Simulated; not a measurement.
Cd2TeSe (R3m) from a database structure, relaxed with r2SCAN, was run in a PAW code under altered settings. All numbers are computed, without spin polarisation but where a row says otherwise.

```
Cd Te Se
1.0
     2.24534    1.29635    7.33011
    -2.24534    1.29635    7.33011
     0.00000   -2.59269    7.33011
Cd Te Se
2 1 1
Direct
  0.00526 0.00526 0.00526
  0.49487 0.49487 0.49487
  0.62394 0.62394 0.62394
  0.12592 0.12592 0.12592
```

The base run's other keys:
```yaml
kpoints:
  mp_grid: { grid: [4, 4, 4] }
hamiltonian:
  xc: hse06
scf:
  occupations: { method: fixed }
  n_extra_bands: 5
```

It takes 18 iterations with 2467 plane waves at 420 eV and 13 k points, and leaves a mean stress of +0.20 GPa. The gap over this mesh is 1.035 eV. It ran on 4 threads of Arm Neoverse N1 (shared host).

Outcomes, with energy and stress as changes against the base:

| setting | outcome | ΔF (meV/atom) | Δ mean stress (GPa) | gap on the mesh (eV) | iterations | wall time |
| --- | --- | --- | --- | --- | --- | --- |
| PBE hybrid, exx coeff 0.05, omega 0.2078 1/Å | converged | – | +0.8 | 0.353 | 15 | 84 s |
| PBE hybrid, exx coeff 0.75, omega 0.1 1/Å | converged | – | -1.8 | 3.958 | 26 | 2.2 min |
| PBE hybrid, exx coeff 0.3, omega 0.5 1/Å | converged | – | +0.4 | 0.720 | 19 | 100 s |
| scf.occupations: fermi_dirac 0.001 | converged | 0.0 | 0.0 | 1.035 | 18 | 91 s |

A dash marks a value that wasn't obtained or can't be compared. Stress is positive in compression. The base took 93 s.

- PBE hybrid, exx coeff 0.05, omega 0.2078 1/Å. That is 5 % exact exchange, screened with ω = 0.2078 1/Å, against HSE06's 25 % screened at 0.208 1/Å. The mean stress moves by +0.8 GPa and the gap on the mesh by -0.683 eV (to 0.353). Totals of different functionals aren't comparable.
- PBE hybrid, exx coeff 0.75, omega 0.1 1/Å. That is 75 % exact exchange, screened with ω = 0.1 1/Å, against HSE06's 25 % screened at 0.208 1/Å. The mean stress moves by -1.8 GPa and the gap on the mesh by +2.923 eV (to 3.958). Totals of different functionals aren't comparable. The program warns that on this mesh the truncation of the exchange isn't bounded, so part of the change can be an error of the mesh.
- PBE hybrid, exx coeff 0.3, omega 0.5 1/Å. That is 30 % exact exchange, screened with ω = 0.5 1/Å, against HSE06's 25 % screened at 0.208 1/Å. The mean stress moves by +0.4 GPa and the gap on the mesh by -0.315 eV (to 0.720). Totals of different functionals aren't comparable.

Within 1 meV an atom, 0.1 GPa and 0.005 eV of the base stay: scf.occupations: fermi_dirac 0.001.

No spin-orbit coupling is included; it can move band edges with weight on the heavy atoms by tenths of an eV.

The stress of a hybrid is loosely converged in these runs.
